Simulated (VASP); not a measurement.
BaO2, 3 atoms in the cell. It takes space group I4mm (No. 107, tetragonal). The conventional cell has a = 3.802 Å, b = 3.802 Å, c = 6.779 Å, α = 90.00°, β = 90.00°, γ = 90.00°. Ba (site symmetry 4mm) is surrounded by 10 O at 2.55 to 2.82 Å. O (site symmetry 4mm) has 1 O at 1.48 Å as nearest neighbours. Around O (site symmetry 4mm) lie 1 O at 1.48 Å.  The cell isn't the ideal one: all O atoms moved -0.100 Å, as atom 2 along Cartesian [0 0 1].

* Program: VASP 6.6.1
* Task: single point
* Functional: PBE
* Potentials or basis: VASP PAW PBE potentials, release 64 (Ba_sv, O)
* Cutoff: 520 eV
* k mesh: 10 × 10 × 10
* Occupations: gaussian, width 0.05 eV
* Spin: no spin polarisation
* Dipole correction: no
* Further INCAR settings: ALGO = Normal; EDIFF = 1e-06; NBANDS = 18

Potentials or basis: VASP PAW PBE potentials, release 64 (Ba_sv, O).

Command:

```sh
$ cat potpaw_PBE.64/Ba_sv/POTCAR potpaw_PBE.64/O/POTCAR > POTCAR
$ mpirun -np 1 vasp_std > vasp.out
```

Hardware: 1 thread of Intel(R) Xeon(R) Platinum 8259CL CPU @ 2.50GHz (Skylake/Cascade Lake) (shared host).

Task: Estimate the wall time of this run.

Result: Run time: 57 s on 1 thread of Intel(R) Xeon(R) Platinum 8259CL CPU @ 2.50GHz (Skylake/Cascade Lake) (shared host), peak memory 0.23 GiB. Counts: scf iterations 14, k points 102.
